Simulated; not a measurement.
CsAu: strain energy, fitted

CsAu, Pm-3m, a = 4.373 Å. The structure is a COD entry; whether it is the stable form wasn't checked. The program: PBE, PAW, 420 eV, Γ-centred 6×6×6 mesh on 2 atoms, Gaussian smearing 0.02 eV; no spin polarisation. Series: uniaxial strain along c, with a, b and atoms relaxed; x is the strain in per cent. y is the free energy over the unstrained cell, V0 = 41.809 Å³/atom.

| x (%) | y (meV/atom) |
| --- | --- |
| -3.0 | ? |
| -2.0 | 0.85 |
| -1.0 | 0.21 |
| 0.0 | 0.00 |
| 1.0 | 0.21 |
| 2.0 | 0.83 |
| 3.0 | 1.88 |

Problem. Fit y = c2 x² + c3 x³ to the other rows, turn c2 into a modulus, and predict the missing energy.

Solution. Least squares on the rows shown. y = 0.2107 x² − 0.0006941 x³. In eV per unit strain² c2 is 2.107; this is Young's modulus along the axis (E = ½ Y V0 ε²): 2 × 2.107 × 160.2 / (41.809) = 16.1 GPa. Energies this small carry numerical noise of a few hundredths of a meV. At x = -3.0 the fit asked for gives 1.92 meV/atom. The run gave 1.93 meV/atom, so the fit is 0.01 meV/atom too low, a small miss on the scale of the series.

Spin–orbit coupling is left out, which can shift energies with elements as heavy as these.

Cost: 14 of the runs behind this (inputs of 2 atoms) needed 2 to 7.4 s of wall time each (median 6.8 s), on one thread (processor not recorded). Of these: PBE single point, 2 s; PBE cell relaxation (6 runs), 6.3 to 7.4 s each. This isn't a like-for-like benchmark. The program was a development build.
